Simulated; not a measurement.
# FeAgO$_{2}$: which magnetic order is lowest?

```xyz
8
Lattice="3.0390 0.0000 0.0000 -1.5195 2.6319 0.0000 0.0000 0.0000 12.3950" Properties=species:S:1:pos:R:3 pbc="T T T"
Fe    0.0000    0.0000    0.0000
Fe    0.0000    0.0000    6.1975
Ag    0.0000    1.7546    3.0987
Ag    1.5195    0.8773    9.2963
O     0.0000    1.7546    1.0325
O     1.5195    0.8773    7.2300
O     0.0000    1.7546    5.1650
O     1.5195    0.8773   11.3625
```

Method: PBE with U_eff = 4.0 eV on Fe d (all-electron-ortho-atomic projectors), PAW datasets, plane waves to 420 eV, 10×10×3 Γ-centred mesh, fermi-dirac occupations of width 0.050 eV. The atoms are fixed and numbered as listed; spin is collinear, without spin-orbit coupling.

The cycle has several fixed points for this cell. Moments (μB):

| state | Fe1 | Fe2 | other atoms together | size of the net moment a cell |
| --- | --- | --- | --- | --- |
| A | 3.93 | -3.93 | 0.00 | 0.00 |
| B | 0.00 | 0.00 | 0.00 | 0.00 |
| C | 3.93 | 3.93 | 1.25 | 10.00 |

Site moments are taken in small spheres that don't touch (radius about 0.4 of the atom's shortest bond), so those of the magnetic atoms read low, and they needn't add up to the net moment. State B was run without spin polarisation.

Q: What is the order in energy at zero smearing?

A: State A (antiparallel, compensated) is lowest; C (parallel moments) lies 2.3 meV above it, B (without moments) lies 485 meV above it, all counted an atom of the cell.

Q: Compare the parallel order C with the antiparallel order A.

A: Between C and A the moments keep their size (3.93 against 3.93 μB in the mean), so the difference mostly measures the exchange between the flipped sites: the antiparallel order gains 9 meV for each Fe atom. The nearest flipped pair stands 6.20 Å apart. No flipped pair shares an anion, so the coupling runs over more than one atom.

Q: How much does the cell gain by forming moments?

A: 485 meV an atom of the cell, or 1940 meV for each Fe atom, against state B, which has none. A run without spin would miss this and give wrong energies and forces. That state isn't the paramagnet, which keeps its moments, so this is no ordering energy, and a U raises it further by its penalty on part-filled orbitals.

The cell is that of a Crystallography Open Database entry, unchanged. Note on the entry: the entry's cell lengths or inner coordinates differ somewhat from later room-temperature determinations.

Caveats: only orders that fit this cell and collinear spins were tried, so the true order may need a larger cell or canted moments; atoms and cell are not relaxed, and each state would relax in its own way; the U is a value in common use, not computed for this crystal; the k mesh is coarse, so differences of a few meV are uncertain where a state is a metal; at this level the entry's cell stands at +7 GPa (positive in compression); one start a pattern, so a lower state of the same pattern may exist; the nearest magnetic pairs stand parallel in every state found, so their coupling isn't measured; the nearest magnetic atoms form triangles, which frustrates antiparallel coupling, so the true order may be non-collinear or need another cell.
